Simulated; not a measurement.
Crystal: VO2.

```
CELL_PARAMETERS angstrom
4.50720 0.00000 0.00000
0.00000 4.50720 0.00000
0.00000 0.00000 3.04445
ATOMIC_POSITIONS crystal
V 0.50000 0.50000 0.50000
V 0.00000 0.00000 0.00000
O 0.20036 0.79964 0.50000
O 0.79964 0.20036 0.50000
O 0.70036 0.70036 0.00000
O 0.29964 0.29964 0.00000
```

The cell is a database's computed one.

* Program: an electronic-structure code
* Task: single point
* Functional: PBE
* Potentials or basis: built-in PAW
* Cutoff: 420 eV (not typed: the program's choice for these potentials)
* k mesh: 6 × 6 × 9
* Occupations: fermi-dirac, width 0.05 eV
* Spin: collinear spin, ferromagnetic start
* Starting moments: [2.0, 2.0, 0.0, 0.0, 0.0, 0.0] μB

On this cell: pressure -8.9 GPa; largest force 0.239 eV/Å; net moment 2.00 μB per cell; site moments V +0.86; O -0.06 μB; band gap on the k mesh none (metal or under the smearing width).

The same run follows on a disturbed copy (atoms moved at random, drawn with an rms of 0.05 Å):

```
V O
1.0
     4.50720    0.00000    0.00000
     0.00000    4.50720    0.00000
     0.00000    0.00000    3.04445
V O
2 4
Direct
  0.49791 0.49166 0.50320
  0.00105 0.99702 0.00285
  0.21229 0.79648 0.50109
  0.80717 0.20792 0.50726
  0.70019 0.69101 0.99238
  0.31424 0.29803 0.99498
```

Question: What changes?

Answer: The energy (extrapolated to zero smearing) moves by +8.7 meV/atom; pressure -8.4 GPa; largest force 0.995 eV/Å; net moment 2.00 μB per cell; site moments V +0.77, +0.95; O -0.07, -0.06 μB; band gap on the k mesh none (metal or under the smearing width).

Forces in eV/Å, atoms in the order of the input:
```
V    0.227  0.344  0.138
V   -0.169 -0.292  0.096
O   -0.681  0.429 -0.069
O    0.539 -0.816 -0.181
O    0.423  0.520  0.012
O   -0.339 -0.185  0.004
```

Stress tensor (GPa, compression positive):
```
 -2.57  -0.86  -0.16
 -0.86  -3.01  -0.14
 -0.16  -0.14 -19.74
```

Caveats: semilocal functionals often make such compounds metallic where correlation or magnetic order opens a gap, which also shifts bond lengths.

Timing: of two timed runs behind this (PBE single point; inputs of 6 atoms), the shorter took 11 s of wall time and the longer 2.3 min, on 2 threads of Arm Neoverse V1. Launch command: `dft run input.yaml --threads 2 --pin off --max-ram 5120MiB --backend cpu --events-out ev --progress --plain --runs-dir out`. The hosts were shared, so the times are rough. The program was a development build.
